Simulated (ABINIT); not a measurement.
Runs of ABINIT 10.8.3 (patched build) on TiPd. Symmetry: Pm-3m, No. 221, cubic system. Conventional cell: a = 3.180 Å, b = 3.180 Å, c = 3.180 Å, α = 90.00°, β = 90.00°, γ = 90.00°. Pd (site symmetry m-3m) has 8 Ti at 2.75 Å as nearest neighbours. Ti (site symmetry m-3m) is surrounded by 8 Pd at 2.75 Å. 

```tsv
task	level	k mesh	gap on the mesh (eV)	pressure (GPa)	V0 of scaled cells (Å³/atom)	B0 (GPa)
band structure	PW91	8 × 8 × 8	none	-0.5	-	-
band structure	AM05	8 × 8 × 8	none	-6.8	-	-
band structure	WC	8 × 8 × 8	none	-6.0	-	-
single point	PBEsol	6 × 6 × 6	none	-7.0	-	-
equation of state	revPBE	8 × 8 × 8	-	-	16.35	(a)
equation of state	HCTH407	8 × 8 × 8	-	-	16.01	(b)
```

Alike in all rows: potentials or basis JTH PAW PBE v2.0; no spin polarisation; cell as given; cutoff (eV) 599; smearing fermi-dirac 0.05 eV.

Fill in the values left out.

(a) 142; (b) 138.

Caveats: the PAW data sets were made with another functional, which shifts forces and pressure a little; pressures at fixed basis lie under the slope of the energies (some runs).

A k mesh can miss the band edges, and the runs leave out spin-orbit coupling on Pd.

A gap of «none» marks a metal or a gap under the smearing width.

Runs at the PBE level aren't shown here.

Wall time of the runs with 2 atoms in the input: PBEsol single point, 27 s; WC band structure, 34 s; AM05 band structure, 39 s; PW91 band structure, 46 s; HCTH407 equation of state, 1.9 min; revPBE equation of state, 2.7 min. They ran on one thread of AMD EPYC 9R45 (Zen 5). Launch command: `abinit run.abi > log 2>&1`. This isn't a like-for-like benchmark. The hosts were shared with other jobs.
